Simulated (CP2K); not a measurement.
Crystal: ThP.

```xyz
2
Lattice="4.1182 0.0000 0.0000 2.0591 3.5665 0.0000 2.0591 1.1888 3.3625" Properties=species:S:1:pos:R:3 pbc="T T T"
Th    4.1182    2.3776    1.6812
P     0.0000    0.0000    0.0000
```

Base run:

* Program: CP2K 2026.2
* Functional: PBE
* Dispersion: D4
* Potentials or basis: GTH_POTENTIALS Th GTH-PBE-q12; POTENTIAL_UZH P GTH-PBE-q5; DZVP-MOLOPT-SR-GTH, DZVP-MOLOPT-PBE-GTH basis
* Density cutoff: 6123 eV
* k mesh: 8 × 8 × 8
* Occupations: fermi-dirac, width 0.05 eV
* Spin: no spin polarisation

Its results: band gap on the k mesh none (metal or under the smearing width); pressure -1.3 GPa.

Task: The run is repeated on the same cell with these changes: dispersion from D4 to rVV10. What comes out?

Result: Band gap on the k mesh none (metal or under the smearing width); pressure 1.2 GPa.

Caveats: spin-orbit coupling is left out, which moves the levels of the heavy elements; the basis of atomic orbitals isn't converged, which shifts pressures, moduli and gaps; pairwise dispersion overbinds metals, which lowers pressure and volume.

Time and hardware: two timed runs behind this (inputs of 2 atoms) took 1.9 min of wall time each, on 4 threads of Arm Neoverse V1. Among them: PBE+D4 single point, 1.9 min. Launch command: `OMP_NUM_THREADS=4 cp2k.psmp -i thp_scf.inp -o thp_scf.out`. The hosts were shared with other jobs.
